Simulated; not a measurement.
**Ta: a jump of Sb**

All numbers below come from DFT PBE, scalar-relativistic, plane waves, PAW. Settings: 420 eV cutoff, 4×4×4 k-mesh, shifted by half a step, Gaussian smearing of 0.10 eV, no spin polarisation.

In a supercell of 16 host sites, Sb trades places with a neighbouring Ta vacancy, moving 2.50 Å between the relaxed ends. Climbing-image nudged elastic band at fixed cell with images 0 (start) to 6 (end), the path measured over all atoms, converged to 0.05 eV/Å; the order of the saddle wasn't checked, and the small cell leaves errors of about a tenth of an eV.

A cell with an odd number of electrons and no spin polarisation is a metal by construction and may be lower with spin. Spin-orbit coupling is left out, which matters for the bands and energies of heavy elements.

Start:

```xyz
15
Lattice="6.6381 0.0000 0.0000 0.0000 6.6381 0.0000 0.0000 0.0000 6.6381" Properties=species:S:1:pos:R:3 pbc="T T T"
Sb    0.1082    0.1082    0.1082
Ta    3.2819    0.0204    0.0204
Ta    0.0204    3.2819    0.0204
Ta    0.0204    0.0204    3.2819
Ta    3.3097    3.3097   -0.0129
Ta    3.3097   -0.0129    3.3097
Ta    4.9374    1.6897    1.6897
Ta   -0.0129    3.3097    3.3097
Ta    1.6897    4.9374    1.6897
Ta    1.6897    1.6897    4.9374
Ta    3.2735    3.2735    3.2735
Ta    4.9486    4.9486    1.6633
Ta    4.9486    1.6633    4.9486
Ta    1.6633    4.9486    4.9486
Ta    4.9811    4.9811    4.9811
```

Atom 1 jumps to (1.551, 1.551, 1.551) Å.

(1) Give the energy along the band and the structure at its top.

Results:

(1)
```csv
image,path (Å),E − E(0) (eV),Sb x (Å),Sb y (Å),Sb z (Å),force on Sb (eV/Å)
0,0.00,0.000,0.108,0.108,0.108,0.01
1,0.41,0.185,0.346,0.346,0.346,0.76
2,0.82,0.519,0.587,0.587,0.587,0.60
3,1.23,0.654,0.830,0.830,0.830,0.00
4,1.64,0.519,1.072,1.072,1.072,0.60
5,2.05,0.185,1.313,1.313,1.313,0.76
6,2.46,0.000,1.551,1.551,1.551,0.01
```

Barrier 0.65 eV. Image 3:
```xyz
15
Lattice="6.6381 0.0000 0.0000 0.0000 6.6381 0.0000 0.0000 0.0000 6.6381" Properties=species:S:1:pos:R:3 pbc="T T T"
Sb    0.8298    0.8298    0.8298
Ta    3.3585   -0.0191   -0.0191
Ta   -0.0191    3.3585   -0.0191
Ta   -0.0191   -0.0191    3.3585
Ta    3.3102    3.3102    0.0335
Ta    3.3102    0.0335    3.3102
Ta    4.9391    1.6786    1.6786
Ta    0.0335    3.3102    3.3102
Ta    1.6786    4.9391    1.6786
Ta    1.6786    1.6786    4.9391
Ta    3.2924    3.2924    3.2924
Ta    4.9875    4.9875    1.6260
Ta    4.9875    1.6260    4.9875
Ta    1.6260    4.9875    4.9875
Ta    5.0053    5.0053    5.0053
```

Cost: 1 run of about 64 core-minutes, on Arm Neoverse V1 (shared hosts).